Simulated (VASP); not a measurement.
The system is CSO.

```
S O C
1.0
     3.29399    1.90179    2.02352
    -3.29399    1.90179    2.02352
     0.00000   -3.80357    2.02352
S O C
1 1 1
Cartesian
  0.0000 0.0000 3.2842
  0.0000 0.0000 6.0189
  0.0000 0.0000 4.8425
```

The cell comes from a database or a generator and needn't be the stable form of this composition.

Base run:

```yaml
Program: VASP 6.6.1
Functional: PBE0
Potentials_or_basis: VASP PAW PBE potentials, release 64 (S, O, C)
Cutoff: 520 eV
k_mesh: 4 × 4 × 4
Occupations: gaussian, width 0.02 eV
Spin: no spin polarisation
```

Its results: band gap on the k mesh 7.04 eV, indirect (least direct gap 7.19 eV); pressure -1.9 GPa; largest force 1.562 eV/Å.

Q: The run is repeated on the same cell with these changes: functional from PBE0 to HSE06. What comes out?

A: Band gap on the k mesh 6.29 eV, indirect (least direct gap 6.44 eV); pressure -1.8 GPa; largest force 1.533 eV/Å.

Caveats: the standard files for N, O and F lose accuracy on very short bonds; the PAW data sets were made with another functional, which shifts forces and pressure a little.

A k mesh can miss the band edges.

Wall time of the runs with 3 atoms in the input: PBE0 band structure, 3.6 min; HSE06 band structure, 3.6 min. They ran on 4 MPI ranks of AMD EPYC 9R45 (Zen 5). Launch command: `mpirun -np 4 vasp_std > vasp.out`. Each time covers all that its run computed. The hosts were shared with other jobs, which can slow a run.
